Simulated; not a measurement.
Calculated electrostatic potentials at the O nuclei for Bi2O3

Cell: a Materials Project structure (computed, not necessarily an observed phase).

Space group Pbcn (No. 60); a = 12.0447, b = 5.2045, c = 5.5226 Å.

| site | Wyckoff | site symmetry | x | y | z |
| --- | --- | --- | --- | --- | --- |
| Bi | 8d | 1 | 0.1246 | 0.7096 | 0.0508 |
| O9 | 4c | .2. | 0.0000 | 0.5489 | 0.7500 |
| O13 | 8d | 1 | 0.6996 | 0.8747 | 0.5875 |

One atom of each set is listed.

Computed with an electronic-structure code: DFT, PBE, plane waves and PAW, scalar-relativistic, 420 eV cutoff, Γ-centred 2×5×4 k-points, Fermi–Dirac smearing 0.02 eV.

The potential at a nucleus is that of all electrons and the other nuclei. A higher potential binds the core electrons more strongly, so differences between sites of one element are the initial-state part of core-level shifts.

Task: Rank the O sites by the potential at the nucleus, lowest first, and give each against the lowest.
A. O13: 3 Bi at 2.11–2.41 Å
B. O9: 4 Bi at 2.30–2.39 Å

Result: B (0.00 V), A (0.21 V).

Timing: the run behind this (20 atoms in its input) needed 33 s of wall time on one thread of Intel Xeon 6975P-C (Granite Rapids). The command was `dft run input.yaml --threads 1 --pin off --max-ram 2560MiB --backend cpu --events-out ev --progress --plain --runs-dir out`. The host was shared, and the program was a development build.
